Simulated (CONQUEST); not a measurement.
MoP:

```
Mo P
1.0
     3.19100    0.00000    0.00000
     0.00000    3.22300    0.00000
     0.00000    0.00000    5.58240
Mo P
2 2
Direct
  0.00000 0.00000 0.00000
  0.00000 0.50000 0.50000
  0.50000 0.00000 0.33333
  0.50000 0.50000 0.83333
```

| Item | Value |
| --- | --- |
| Program | CONQUEST 1.3 |
| Task | single point |
| Functional | PBE |
| Potentials or basis | PseudoDojo NC PBE, SZP, grid cutoff 120 Ha |
| k mesh | 8 × 8 × 5 |
| Occupations | fermi-dirac, width 0.05 eV |
| Spin | no spin polarisation |

On this cell: pressure 8.7 GPa; largest force 0.017 eV/Å; band gap on the k mesh none (metal or under the smearing width).

The same run follows on a disturbed copy (atoms moved at random, drawn with an rms of 0.05 Å):

```
Mo P
1.0
     3.19100    0.00000    0.00000
     0.00000    3.22300    0.00000
     0.00000    0.00000    5.58240
Mo P
2 2
Direct
  0.00142 0.00824 0.00214
  0.00142 0.50824 0.50214
  0.49012 0.01265 0.33871
  0.49012 0.51265 0.83871
```

Question: What does the disturbed cell give?

Answer: The energy (extrapolated to zero smearing) moves by +7.4 meV/atom; pressure 9.0 GPa; largest force 0.696 eV/Å; band gap on the k mesh none (metal or under the smearing width).

Forces in eV/Å, atoms in the order of the input:
```
Mo  -0.585  0.239  0.290
Mo  -0.585  0.239  0.290
P    0.581 -0.232 -0.299
P    0.581 -0.232 -0.299
```

Stress tensor (GPa, compression positive):
```
10.89 -0.16 -0.19
-0.16  9.15  0.76
-0.19  0.76  7.02
```

Caveats: the atomic basis is small; the basis of atomic orbitals isn't converged, which shifts pressures, moduli and gaps.

Timing: two timed runs behind this (PBE single point) needed 50 s of wall time each, on one thread of Intel Xeon Platinum 8488C (Sapphire Rapids). Launch command: `OMP_NUM_THREADS=1 Conquest`. The hosts were shared with other jobs, which can slow a run.
